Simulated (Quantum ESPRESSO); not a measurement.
# CrB (Cmcm) in Quantum ESPRESSO: a series of runs

The runs below take CrB through single point, equation of state, band structure, with LDA, r2SCAN.

Everything below comes from runs of Quantum ESPRESSO 7.5. Logs are shortened: lines on timing, memory, paths and dates and some standing lists are left out, and cuts for length are marked.

## Step 1: The structure

The structure is orthorhombic, space group Cmcm (No. 63). Conventional cell: a = 2.969 Å, b = 7.858 Å, c = 2.932 Å, α = 90.00°, β = 90.00°, γ = 90.00°. Around Cr (site symmetry m2m) lie 7 B at 2.18 to 2.28 Å. B (site symmetry m2m) is surrounded by 2 B at 1.79 Å.

## Step 2: Single point, LDA, collinear spin, ferromagnetic start, 8.04 Å³/atom

pw.in

```
&CONTROL
  calculation = 'scf'
  prefix = 'pwscf'
  outdir = './tmp'
  pseudo_dir = './pseudo'
  tprnfor = .true.
  tstress = .true.
  disk_io = 'nowf'
/
&SYSTEM
  ibrav = 0
  nat = 4
  ntyp = 2
  ecutwfc = 45
  ecutrho = 360
  nbnd = 28
  occupations = 'smearing'
  smearing = 'fd'
  degauss = 0.00367493
  nspin = 2
  starting_magnetization(1) = 0.2143
  starting_magnetization(2) = 0
/
&ELECTRONS
  conv_thr = 8d-10
  electron_maxstep = 120
  mixing_beta = 0.3
/
ATOMIC_SPECIES
Cr    51.9961 cr_lda_v1.5.uspp.F.UPF
B     10.8100 b_lda_v1.4.uspp.F.UPF
CELL_PARAMETERS angstrom
   1.4541955784   -3.8487938211    0.0000000000
   1.4541955784    3.8487938211    0.0000000000
   0.0000000000    0.0000000000    2.8721464708
ATOMIC_POSITIONS crystal
Cr     0.1445000000    0.8555000000    0.2500000000
Cr     0.8555000000    0.1445000000    0.7500000000
B      0.4350000000    0.5650000000    0.2500000000
B      0.5650000000    0.4350000000    0.7500000000
K_POINTS automatic
8 8 8 0 0 0
```

Potentials or basis: GBRV 1.5 LDA.

Run with:

```
$ OMP_NUM_THREADS=1 mpirun -n 2 pw.x -nk 2 -in pw.in > pw.out
```

pw.out:

```text
This program is part of the open-source Quantum ESPRESSO suite
     for quantum simulation of materials; please cite
[... 6 lines left out ...]
     using ibrav=0 with symmetry is DISCOURAGED, use correct ibrav instead

     K-points division:     npool     =       2
     Subspace diagonalization in iterative solution of the eigenvalue problem:
     a serial algorithm will be used

     G-vector sticks info
     --------------------
     sticks:   dense  smooth     PW     G-vecs:    dense   smooth      PW
     Sum        1143     569    193                25075     8891    1829

     Using Slab Decomposition

     bravais-lattice index     =            0
     lattice parameter (alat)  =       7.7750  a.u.
     unit-cell volume          =     216.9605 (a.u.)^3
     number of atoms/cell      =            4
     number of atomic types    =            2
     number of electrons       =        34.00
     number of Kohn-Sham states=           28
     kinetic-energy cutoff     =      45.0000  Ry
     charge density cutoff     =     360.0000  Ry
     scf convergence threshold =      8.0E-10
     mixing beta               =       0.3000
     number of iterations used =            8  plain     mixing
     Exchange-correlation=  SLA  PZ   NOGX NOGC
                           (   1   1   0   0   0   0   0)

     celldm(1)=   7.775000  celldm(2)=   0.000000  celldm(3)=   0.000000
     celldm(4)=   0.000000  celldm(5)=   0.000000  celldm(6)=   0.000000

     crystal axes: (cart. coord. in units of alat)
               a(1) = (   0.353445  -0.935455   0.000000 )
               a(2) = (   0.353445   0.935455   0.000000 )
               a(3) = (   0.000000   0.000000   0.698080 )

     reciprocal axes: (cart. coord. in units 2 pi/alat)
               b(1) = (  1.414649 -0.534499  0.000000 )
               b(2) = (  1.414649  0.534499 -0.000000 )
               b(3) = ( -0.000000  0.000000  1.432501 )

     PseudoPot. # 1 for Cr read from file:
     cr_lda_v1.5.uspp.F.UPF
     Pseudo is Ultrasoft + core correction, Zval = 14.0
     Generated by new atomic code, or converted to UPF format
     Using radial grid of  857 points,  6 beta functions with:
                l(1) =   0
                l(2) =   0
                l(3) =   1
                l(4) =   1
                l(5) =   2
                l(6) =   2
     Q(r) pseudized with  8 coefficients,  rinner =    0.950   0.950   0.950
                                                       0.950   0.950

     PseudoPot. # 2 for B  read from file:
     b_lda_v1.4.uspp.F.UPF
     Pseudo is Ultrasoft + core correction, Zval =  3.0
     Generated by new atomic code, or converted to UPF format
     Using radial grid of  781 points,  4 beta functions with:
                l(1) =   0
                l(2) =   0
                l(3) =   1
                l(4) =   1
     Q(r) pseudized with  8 coefficients,  rinner =    1.100   1.100   1.100

     atomic species   valence    mass     pseudopotential
     Cr               14.00    51.99610     Cr( 1.00)
     B                 3.00    10.81000     B ( 1.00)

     Starting magnetic structure
     atomic species   magnetization
     Cr              0.214
     B               0.000

      8 Sym. Ops., with inversion, found ( 4 have fractional translation)

   Cartesian axes

     site n.     atom                  positions (alat units)
         1        Cr     tau(   1) = (   0.3534446   0.6651088   0.1745199  )
         2        Cr     tau(   2) = (   0.3534446  -0.6651088   0.5235598  )
         3        B      tau(   3) = (   0.3534446   0.1216092   0.1745199  )
         4        B      tau(   4) = (   0.3534446  -0.1216092   0.5235598  )

     number of k points=   105  Fermi-Dirac smearing, width (Ry)=  0.0037

     Number of k-points >= 100: set verbosity='high' to print them.

     Dense  grid:    25075 G-vectors     FFT dimensions: (  48,  48,  36)

     Smooth grid:     8891 G-vectors     FFT dimensions: (  36,  36,  24)

     Check: negative core charge=   -0.000009
     Generating pointlists ...
     new r_m :   0.2139 (alat units)  1.6630 (a.u.) for type    1
     new r_m :   0.1755 (alat units)  1.3644 (a.u.) for type    2

     Initial potential from superposition of free atoms

     starting charge      31.9995, renormalised to      34.0000

     negative rho (up, down):  7.293E-04 4.664E-04
     Starting wfcs are   28 randomized atomic wfcs

     Self-consistent Calculation

     iteration #  1     ecut=    45.00 Ry     beta= 0.30
     Davidson diagonalization with overlap
     ethr =  1.00E-02,  avg # of iterations =  4.0

     negative rho (up, down):  8.406E-04 1.049E-03

     total energy              =    -362.41235503 Ry
     estimated scf accuracy    <       6.51867294 Ry

     total magnetization       =     1.24 Bohr mag/cell
     absolute magnetization    =     1.43 Bohr mag/cell

     iteration #  2     ecut=    45.00 Ry     beta= 0.30
     Davidson diagonalization with overlap
     ethr =  1.00E-02,  avg # of iterations =  2.1

     negative rho (up, down):  5.915E-04 1.140E-03

     total energy              =    -363.75559227 Ry
     estimated scf accuracy    <       0.59406816 Ry

     total magnetization       =     2.27 Bohr mag/cell
     absolute magnetization    =     2.68 Bohr mag/cell

     iteration #  3     ecut=    45.00 Ry     beta= 0.30
     Davidson diagonalization with overlap
     ethr =  1.75E-03,  avg # of iterations =  1.4

     negative rho (up, down):  3.123E-04 1.526E-03

     total energy              =    -363.87280268 Ry
     estimated scf accuracy    <       0.07808204 Ry

     total magnetization       =     1.89 Bohr mag/cell
     absolute magnetization    =     2.19 Bohr mag/cell

     iteration #  4     ecut=    45.00 Ry     beta= 0.30
     Davidson diagonalization with overlap
     ethr =  2.30E-04,  avg # of iterations =  2.7

     negative rho (up, down):  2.382E-04 1.437E-03

     total energy              =    -363.89164008 Ry
     estimated scf accuracy    <       0.02996743 Ry

     total magnetization       =     1.51 Bohr mag/cell
     absolute magnetization    =     1.76 Bohr mag/cell

     iteration #  5     ecut=    45.00 Ry     beta= 0.30
     Davidson diagonalization with overlap
     ethr =  8.81E-05,  avg # of iterations =  1.6

     negative rho (up, down):  1.749E-04 1.329E-03

     total energy              =    -363.90126725 Ry
     estimated scf accuracy    <       0.01597078 Ry

     total magnetization       =     1.16 Bohr mag/cell
     absolute magnetization    =     1.37 Bohr mag/cell

     iteration #  6     ecut=    45.00 Ry     beta= 0.30
     Davidson diagonalization with overlap
     ethr =  4.70E-05,  avg # of iterations =  1.6

     negative rho (up, down):  2.337E-04 1.137E-03

     total energy              =    -363.91364496 Ry
     estimated scf accuracy    <       0.01402434 Ry

     total magnetization       =     0.52 Bohr mag/cell
     absolute magnetization    =     0.65 Bohr mag/cell

     iteration #  7     ecut=    45.00 Ry     beta= 0.30
     Davidson diagonalization with overlap
     ethr =  4.12E-05,  avg # of iterations =  1.0

     negative rho (up, down):  4.683E-04 7.134E-04

     total energy              =    -363.91330949 Ry
     estimated scf accuracy    <       0.00809332 Ry

     total magnetization       =     0.36 Bohr mag/cell
     absolute magnetization    =     0.46 Bohr mag/cell

     iteration #  8     ecut=    45.00 Ry     beta= 0.30
     Davidson diagonalization with overlap
     ethr =  2.38E-05,  avg # of iterations =  1.4

     negative rho (up, down):  5.829E-04 6.082E-04

     total energy              =    -363.91388520 Ry
     estimated scf accuracy    <       0.00110064 Ry

     total magnetization       =     0.23 Bohr mag/cell
     absolute magnetization    =     0.28 Bohr mag/cell

     iteration #  9     ecut=    45.00 Ry     beta= 0.30
     Davidson diagonalization with overlap
     ethr =  3.24E-06,  avg # of iterations =  1.9

     negative rho (up, down):  5.887E-04 6.041E-04

     total energy              =    -363.91478359 Ry
     estimated scf accuracy    <       0.00002506 Ry

     total magnetization       =     0.03 Bohr mag/cell
     absolute magnetization    =     0.04 Bohr mag/cell

     iteration # 10     ecut=    45.00 Ry     beta= 0.30
     Davidson diagonalization with overlap
     ethr =  7.37E-08,  avg # of iterations =  1.9

     negative rho (up, down):  6.036E-04 5.894E-04

     total energy              =    -363.91476792 Ry
     estimated scf accuracy    <       0.00000711 Ry

     total magnetization       =     0.02 Bohr mag/cell
     absolute magnetization    =     0.03 Bohr mag/cell

     iteration # 11     ecut=    45.00 Ry     beta= 0.30
     Davidson diagonalization with overlap
     ethr =  2.09E-08,  avg # of iterations =  2.1

     negative rho (up, down):  5.974E-04 5.944E-04

     total energy              =    -363.91479457 Ry
     estimated scf accuracy    <       0.00000305 Ry

     total magnetization       =    -0.01 Bohr mag/cell
     absolute magnetization    =     0.01 Bohr mag/cell

     iteration # 12     ecut=    45.00 Ry     beta= 0.30
     Davidson diagonalization with overlap
     ethr =  8.97E-09,  avg # of iterations =  1.5

     negative rho (up, down):  5.937E-04 5.974E-04

     total energy              =    -363.91479601 Ry
     estimated scf accuracy    <       0.00000021 Ry

     total magnetization       =    -0.00 Bohr mag/cell
     absolute magnetization    =     0.00 Bohr mag/cell

     iteration # 13     ecut=    45.00 Ry     beta= 0.30
     Davidson diagonalization with overlap
     ethr =  6.04E-10,  avg # of iterations =  2.3

     negative rho (up, down):  5.951E-04 5.961E-04

     total energy              =    -363.91479670 Ry
     estimated scf accuracy    <       0.00000016 Ry

     total magnetization       =     0.00 Bohr mag/cell
     absolute magnetization    =     0.01 Bohr mag/cell

     iteration # 14     ecut=    45.00 Ry     beta= 0.30
     Davidson diagonalization with overlap
     ethr =  4.83E-10,  avg # of iterations =  1.8

     negative rho (up, down):  5.958E-04 5.955E-04

     total energy              =    -363.91479689 Ry
     estimated scf accuracy    <       0.00000001 Ry

     total magnetization       =     0.00 Bohr mag/cell
     absolute magnetization    =     0.00 Bohr mag/cell

     iteration # 15     ecut=    45.00 Ry     beta= 0.30
     Davidson diagonalization with overlap
     ethr =  3.05E-11,  avg # of iterations =  2.2

     negative rho (up, down):  5.956E-04 5.957E-04

     total energy              =    -363.91479692 Ry
     estimated scf accuracy    <          3.0E-09 Ry

     total magnetization       =    -0.00 Bohr mag/cell
     absolute magnetization    =     0.00 Bohr mag/cell

     iteration # 16     ecut=    45.00 Ry     beta= 0.30
     Davidson diagonalization with overlap
     ethr =  8.75E-12,  avg # of iterations =  1.8

     negative rho (up, down):  5.957E-04 5.957E-04

     Magnetic moment per site  (integrated on atomic sphere of radius R)
     atom   1 (R=0.214)  charge= 11.4406  magn= -0.0000
     atom   2 (R=0.214)  charge= 11.4406  magn= -0.0000
     atom   3 (R=0.175)  charge=  1.4304  magn=  0.0000
     atom   4 (R=0.175)  charge=  1.4304  magn=  0.0000

     End of self-consistent calculation

     Number of k-points >= 100: set verbosity='high' to print the bands.

     the Fermi energy is    18.7046 ev

!    total energy              =    -363.91479693 Ry
     estimated scf accuracy    <          5.1E-11 Ry
     smearing contrib. (-TS)   =      -0.00160057 Ry
     internal energy E=F+TS    =    -363.91319635 Ry

     The total energy is F=E-TS. E is the sum of the following terms:
     one-electron contribution =    -121.31873656 Ry
     hartree contribution      =      81.24228700 Ry
     xc contribution           =     -50.62882961 Ry
     ewald contribution        =    -273.20791718 Ry

     total magnetization       =    -0.00 Bohr mag/cell
     absolute magnetization    =     0.00 Bohr mag/cell

     convergence has been achieved in  16 iterations

     negative rho (up, down):  5.957E-04 5.957E-04

     Forces acting on atoms (cartesian axes, Ry/au):

     atom    1 type  1   force =    -0.00000000   -0.00676917    0.00000000
     atom    2 type  1   force =     0.00000000    0.00676917    0.00000000
     atom    3 type  2   force =    -0.00000000    0.00315403    0.00000000
     atom    4 type  2   force =     0.00000000   -0.00315403    0.00000000

     Total force =     0.010561     Total SCF correction =     0.000009

     Computing stress (Cartesian axis) and pressure

     negative rho (up, down):  5.957E-04 5.957E-04
          total   stress  (Ry/bohr**3)                   (kbar)     P=      -22.91
  -0.00034918   0.00000000   0.00000000          -51.37        0.00        0.00
   0.00000000  -0.00002512   0.00000000            0.00       -3.70        0.00
   0.00000000   0.00000000  -0.00009299            0.00        0.00      -13.68

=------------------------------------------------------------------------------=
   JOB DONE.
=------------------------------------------------------------------------------=
```

It took 79 s on 2 MPI ranks of Arm Neoverse V2, shared host; peak memory 0.3 GiB.

Results:

```yaml
Free_energy: -4951.3130 eV
Pressure: -2.3 GPa
Largest_force: 0.174 eV/Å
Band_gap_on_the_k_mesh: none (metal or under the smearing width)
Net_moment: 0.00 μB per cell
Absolute_moment: 0.00 μB per cell
Valence_electrons_inside_the_program's_atomic_spheres: Cr 11.44; B 1.43
```

Caveat: the starting moments collapsed, and a magnetic state may lie lower.

## Step 3: Single point, LDA, collinear spin, ferromagnetic start, 8.21 Å³/atom

Changes to pw.in since step 2:

```diff
@@ -32,5 +32,5 @@
 CELL_PARAMETERS angstrom
-   1.4541955784   -3.8487938211    0.0000000000
-   1.4541955784    3.8487938211    0.0000000000
-   0.0000000000    0.0000000000    2.8721464708
+   1.4644367297   -3.8758988960    0.0000000000
+   1.4644367297    3.8758988960    0.0000000000
+   0.0000000000    0.0000000000    2.8923735208
 ATOMIC_POSITIONS crystal
```

Potentials or basis: GBRV 1.5 LDA.

Run with:

```
$ OMP_NUM_THREADS=1 mpirun -n 2 pw.x -nk 2 -in pw.in > pw.out
```

It took 78 s on 2 MPI ranks of Arm Neoverse V2, shared host; peak memory 0.3 GiB.

The run converged. Its results:

```
Free energy                                           : -4951.2891 eV
Pressure                                              : -9.0 GPa
Largest force                                         : 0.095 eV/Å
Band gap on the k mesh                                : none (metal or under the smearing width)
Net moment                                            : 0.00 μB per cell
Absolute moment                                       : 0.00 μB per cell
Valence electrons inside the program's atomic spheres : Cr 11.46; B 1.44
```

Caveat: the starting moments collapsed, and a magnetic state may lie lower.

## Step 4: Single point, LDA, collinear spin, ferromagnetic start, 8.38 Å³/atom

Changes to pw.in since step 3:

```diff
@@ -32,5 +32,5 @@
 CELL_PARAMETERS angstrom
-   1.4644367297   -3.8758988960    0.0000000000
-   1.4644367297    3.8758988960    0.0000000000
-   0.0000000000    0.0000000000    2.8923735208
+   1.4745366125   -3.9026300779    0.0000000000
+   1.4745366125    3.9026300779    0.0000000000
+   0.0000000000    0.0000000000    2.9123215547
 ATOMIC_POSITIONS crystal
```

Run with:

```
$ OMP_NUM_THREADS=1 mpirun -n 2 pw.x -nk 2 -in pw.in > pw.out
```

Run time: 84 s. Hardware: 2 MPI ranks of Arm Neoverse V2, shared host; peak memory 0.32 GiB.

It converged, with:

| Item | Value |
| --- | --- |
| Free energy | -4951.2381 eV |
| Pressure | -15.0 GPa |
| Largest force | 0.021 eV/Å |
| Band gap on the k mesh | none (metal or under the smearing width) |
| Net moment | 0.00 μB per cell |
| Absolute moment | 0.00 μB per cell |
| Valence electrons inside the program's atomic spheres | Cr 11.49; B 1.44 |

Caveat: the starting moments collapsed, and a magnetic state may lie lower.

## Step 5: Single point, LDA, collinear spin, ferromagnetic start, 8.55 Å³/atom

Changes to pw.in since step 4:

```diff
@@ -32,5 +32,5 @@
 CELL_PARAMETERS angstrom
-   1.4745366125   -3.9026300779    0.0000000000
-   1.4745366125    3.9026300779    0.0000000000
-   0.0000000000    0.0000000000    2.9123215547
+   1.4845000000   -3.9290000000    0.0000000000
+   1.4845000000    3.9290000000    0.0000000000
+   0.0000000000    0.0000000000    2.9320000000
 ATOMIC_POSITIONS crystal
```

Run with:

```
$ OMP_NUM_THREADS=1 mpirun -n 2 pw.x -nk 2 -in pw.in > pw.out
```

Wall time 1.8 min (2 MPI ranks of Arm Neoverse V2, shared host); peak memory 0.32 GiB.

Results (log left out):

```
Free energy                                           : -4951.1629 eV
Pressure                                              : -20.3 GPa
Largest force                                         : 0.058 eV/Å
Band gap on the k mesh                                : none (metal or under the smearing width)
Net moment                                            : 0.00 μB per cell
Absolute moment                                       : 0.00 μB per cell
Valence electrons inside the program's atomic spheres : Cr 11.51; B 1.45
```

Caveat: the starting moments collapsed, and a magnetic state may lie lower.

## Step 6: Single point, LDA, collinear spin, ferromagnetic start, 8.72 Å³/atom

Changes to pw.in since step 5:

```diff
@@ -32,5 +32,5 @@
 CELL_PARAMETERS angstrom
-   1.4845000000   -3.9290000000    0.0000000000
-   1.4845000000    3.9290000000    0.0000000000
-   0.0000000000    0.0000000000    2.9320000000
+   1.4943314123   -3.9550206259    0.0000000000
+   1.4943314123    3.9550206259    0.0000000000
+   0.0000000000    0.0000000000    2.9514177844
 ATOMIC_POSITIONS crystal
```

Potentials or basis: GBRV 1.5 LDA.

Run with:

```
$ OMP_NUM_THREADS=1 mpirun -n 2 pw.x -nk 2 -in pw.in > pw.out
```

Wall time 91 s (2 MPI ranks of Arm Neoverse V2, shared host); peak memory 0.32 GiB.

The run converged. Its results:

```yaml
Free_energy: -4951.0659 eV
Pressure: -25.2 GPa
Largest_force: 0.112 eV/Å
Band_gap_on_the_k_mesh: none (metal or under the smearing width)
Net_moment: 0.00 μB per cell
Absolute_moment: 0.00 μB per cell
Valence_electrons_inside_the_program's_atomic_spheres: Cr 11.53; B 1.45
```

Caveat: the starting moments collapsed, and a magnetic state may lie lower.

## Step 7: Single point, LDA, collinear spin, ferromagnetic start, 8.89 Å³/atom

Changes to pw.in since step 6:

```diff
@@ -32,5 +32,5 @@
 CELL_PARAMETERS angstrom
-   1.4943314123   -3.9550206259    0.0000000000
-   1.4943314123    3.9550206259    0.0000000000
-   0.0000000000    0.0000000000    2.9514177844
+   1.5040351350   -3.9807032976    0.0000000000
+   1.5040351350    3.9807032976    0.0000000000
+   0.0000000000    0.0000000000    2.9705833720
 ATOMIC_POSITIONS crystal
```

Run with:

```
$ OMP_NUM_THREADS=1 mpirun -n 2 pw.x -nk 2 -in pw.in > pw.out
```

Run time: 96 s. Hardware: 2 MPI ranks of Arm Neoverse V2, shared host; peak memory 0.32 GiB.

The run converged. Its results:

```
Free energy                                           : -4950.9493 eV
Pressure                                              : -29.5 GPa
Largest force                                         : 0.171 eV/Å
Band gap on the k mesh                                : none (metal or under the smearing width)
Net moment                                            : 0.00 μB per cell
Absolute moment                                       : 0.00 μB per cell
Valence electrons inside the program's atomic spheres : Cr 11.55; B 1.46
```

Caveat: the starting moments collapsed, and a magnetic state may lie lower.

(Continued in part 2 of 2.)
